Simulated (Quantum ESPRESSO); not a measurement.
## NbC (Niobocarbide) in Quantum ESPRESSO: convergence with smearing width

Input of the first run (smearing width 0.5 eV); the others differ in this setting and in those tied to it:

pw.in

```
&CONTROL
  calculation = 'scf'
  prefix = 'pwscf'
  outdir = './tmp'
  pseudo_dir = './pseudo'
  tprnfor = .true.
  tstress = .true.
  disk_io = 'nowf'
/
&SYSTEM
  ibrav = 0
  nat = 2
  ntyp = 2
  ecutwfc = 45
  ecutrho = 360
  nbnd = 15
  occupations = 'smearing'
  smearing = 'fd'
  degauss = 0.03674932
/
&ELECTRONS
  conv_thr = 4d-10
  electron_maxstep = 120
  mixing_beta = 0.5
/
ATOMIC_SPECIES
Nb    92.9064 nb_pbe_v1.uspp.F.UPF
C     12.0110 c_pbe_v1.2.uspp.F.UPF
CELL_PARAMETERS angstrom
   0.0000000000    2.2345500000    2.2345500000
   2.2345500000    0.0000000000    2.2345500000
   2.2345500000    2.2345500000    0.0000000000
ATOMIC_POSITIONS crystal
Nb     0.0000000000    0.0000000000    0.0000000000
C      0.5000000000    0.5000000000    0.5000000000
K_POINTS automatic
10 10 10 0 0 0
```

Potentials or basis: GBRV 1.5 PBE.

Command:

```bash
$ OMP_NUM_THREADS=1 pw.x -in pw.in > pw.out
```

Hardware: 1 thread of Arm Neoverse V2, on a shared host.

| smearing width | energy less the tightest run, at zero smearing (meV/atom) | pressure (GPa) | SCF cycles | CPU time (s) | peak memory (GiB) |
| --- | --- | --- | --- | --- | --- |
| 0.5 eV | 8.90 | 5.40 | 11 | 8.4 | 0.1 |
| 0.3 eV | 5.57 | 3.55 | 11 | 8.3 | 0.1 |
| 0.2 eV | 3.60 | 2.96 | 10 | 7.8 | 0.1 |
| 0.136 eV | 1.72 | 2.69 | 10 | 7.8 | 0.1 |
| 0.1 eV | 0.62 | 2.58 | 10 | 7.7 | 0.1 |
| 0.05 eV | -0.25 | 2.51 | 10 | 7.8 | 0.1 |
| 0.025 eV | -0.13 | 2.50 | 10 | 7.8 | 0.1 |
| 0.01 eV | 0.00 | 2.50 | 10 | 7.7 | 0.1 |

Against the tightest run, the energy stays within 1 meV/atom from 0.1 eV on; the pressure stays within 0.1 GPa from 0.1 eV on. Narrower smearing needs a denser k mesh, so at a fixed mesh the narrowest width isn't the most accurate. The tightest run that finished is the yardstick and may itself not be fully converged.

Quantum ESPRESSO was version 7.5.
